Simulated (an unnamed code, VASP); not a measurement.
Given: the input of a run of the unnamed code on ZrO2.

Contents of input.yaml:

```yaml
crystal:
  lattice:
    - [5.26, 0.0, 0.0]
    - [0.0, 5.068, 0.0]
    - [0.0, 0.0, 5.077]
  atoms:
    - { symbol: Zr, position: [0.53, 0.733, 0.25] }
    - { symbol: Zr, position: [0.47, 0.267, 0.75] }
    - { symbol: Zr, position: [0.03, 0.267, 0.25] }
    - { symbol: Zr, position: [0.97, 0.733, 0.75] }
    - { symbol: O, position: [0.729, 0.463, 0.5] }
    - { symbol: O, position: [0.271, 0.537, 0.0] }
    - { symbol: O, position: [0.229, 0.537, 0.5] }
    - { symbol: O, position: [0.771, 0.463, 0.0] }
    - { symbol: O, position: [0.861, 0.932, 0.394] }
    - { symbol: O, position: [0.139, 0.068, 0.894] }
    - { symbol: O, position: [0.361, 0.068, 0.394] }
    - { symbol: O, position: [0.639, 0.932, 0.894] }
hamiltonian:
  xc: rpbe
  pseudopotentials: { kind: paw }
kpoints:
  mp_grid: { grid: [4, 4, 4] }
  band_path:
    path:
      - [[0.0, 0.0, 0.0], [0.0, 0.5, 0.0], [0.0, 0.5, 0.5], [0.0, 0.0, 0.5], [0.0, 0.0, 0.0], [0.5, 0.0, 0.0], [0.5, 0.5, 0.0], [0.5, 0.5, 0.5], [0.5, 0.0, 0.5], [0.5, 0.0, 0.0]]
      - [[0.0, 0.0, 0.5], [0.5, 0.0, 0.5]]
      - [[0.5, 0.5, 0.0], [0.0, 0.5, 0.0]]
      - [[0.0, 0.5, 0.5], [0.5, 0.5, 0.5]]
    npoints: 10
scf:
  occupations: { method: fermi_dirac, width: 0.05 }
  n_extra_bands: 30
output:
  forces: true
  stress: true
  eigenvalues: true
  fatbands: false
```

Potentials or basis: unnamed-code PAW.

The run is started by

```sh
$ dft run input.yaml --threads 4 --pin off --max-ram 11264MiB --backend cpu --events-out ev --progress --plain --runs-dir out
```

Q: Set up the same calculation for VASP 6.6.1. Potentials there: VASP PAW PBE potentials, release 64 (Zr_sv, O).

A: As run (the cutoff follows the program's own potentials):

The input INCAR:

```
  PREC = Accurate
  ENCUT = 520
  EDIFF = 1E-7
  ISMEAR = -1
  SIGMA = 0.05
  LREAL = F
  LASPH = T
  NELM = 100
  ALGO = Normal
  ISIF = 2
  LWAVE = F
  LCHARG = F
  LMAXMIX = 4
  GGA = RP
```

The input KPOINTS:

```
regular mesh
0
Gamma
  4 4 4
```

The input POSCAR:

```
ZrO2
1.0
    5.2600000000      0.0000000000      0.0000000000
    0.0000000000      5.0680000000      0.0000000000
    0.0000000000      0.0000000000      5.0770000000
Zr O
4 8
Direct
    0.5300000000      0.7330000000      0.2500000000
    0.4700000000      0.2670000000      0.7500000000
    0.0300000000      0.2670000000      0.2500000000
    0.9700000000      0.7330000000      0.7500000000
    0.7290000000      0.4630000000      0.5000000000
    0.2710000000      0.5370000000      0.0000000000
    0.2290000000      0.5370000000      0.5000000000
    0.7710000000      0.4630000000      0.0000000000
    0.8610000000      0.9320000000      0.3940000000
    0.1390000000      0.0680000000      0.8940000000
    0.3610000000      0.0680000000      0.3940000000
    0.6390000000      0.9320000000      0.8940000000
```

Contents of KPOINTS_OPT:

```
path GXSYGZURTZ,YT,UX,SR
15
line-mode
reciprocal
 0.0000000000  0.0000000000  0.0000000000  G
 0.0000000000  0.5000000000  0.0000000000  X

 0.0000000000  0.5000000000  0.0000000000  X
 0.0000000000  0.5000000000  0.5000000000  S

 0.0000000000  0.5000000000  0.5000000000  S
 0.0000000000  0.0000000000  0.5000000000  Y

 0.0000000000  0.0000000000  0.5000000000  Y
 0.0000000000  0.0000000000  0.0000000000  G

 0.0000000000  0.0000000000  0.0000000000  G
 0.5000000000  0.0000000000  0.0000000000  Z

 0.5000000000  0.0000000000  0.0000000000  Z
 0.5000000000  0.5000000000  0.0000000000  U

 0.5000000000  0.5000000000  0.0000000000  U
 0.5000000000  0.5000000000  0.5000000000  R

 0.5000000000  0.5000000000  0.5000000000  R
 0.5000000000  0.0000000000  0.5000000000  T

 0.5000000000  0.0000000000  0.5000000000  T
 0.5000000000  0.0000000000  0.0000000000  Z

 0.0000000000  0.0000000000  0.5000000000  Y
 0.5000000000  0.0000000000  0.5000000000  T

 0.5000000000  0.5000000000  0.0000000000  U
 0.0000000000  0.5000000000  0.0000000000  X

 0.0000000000  0.5000000000  0.5000000000  S
 0.5000000000  0.5000000000  0.5000000000  R
```

Potentials or basis: VASP PAW PBE potentials, release 64 (Zr_sv, O).

Launch:

```sh
$ cat potpaw_PBE.64/Zr_sv/POTCAR potpaw_PBE.64/O/POTCAR > POTCAR
$ mpirun -np 1 vasp_std > vasp.out
```

Both were run:

|  | VASP | unnamed code | unnamed code less VASP |
| --- | --- | --- | --- |
| gap on the k mesh at the Fermi level (eV) | 3.91 | 3.92 | +0.009 |
| least direct gap on the mesh (eV) | 4.04 | 4.05 | +0.008 |
| gap along the band path (eV) | 3.91 | 3.92 | +0.009 |
| pressure (GPa) | 11.0 | 10.7 | -0.28 |
| largest component of the traceless stress (GPa) | 0.78 | 0.81 | +0.035 |
| rms of the force components (eV/Å) | 0.126 | 0.127 | +0.0007 |

Atom by atom the forces differ by 0.006 eV/Å (rms over components). With one functional, cell and mesh, what is left measures potentials, basis and numerics.

Caveats: the PAW data sets were made with another functional, which shifts forces and pressure a little (VASP); the pressure holds a Pulay correction of +0.6 GPa for the finite cutoff (unnamed code); the PAW data sets come from PBE, with cores solved anew for the run's functional, which leaves a small shift of forces and pressure (unnamed code). As with any semilocal functional, this RPBE gap is likely too small.

Time and hardware:

- unnamed code: 35 s of wall time on 4 threads of an Arm Neoverse V1, started by `dft run input.yaml --threads 4 --pin off --max-ram 11264MiB --backend cpu --events-out ev --progress --plain --runs-dir out`.

Each run was timed once on a shared host, so it is rough. A time includes anything else that the run computed. The unnamed code was a development build. These times show the scale of the cost.
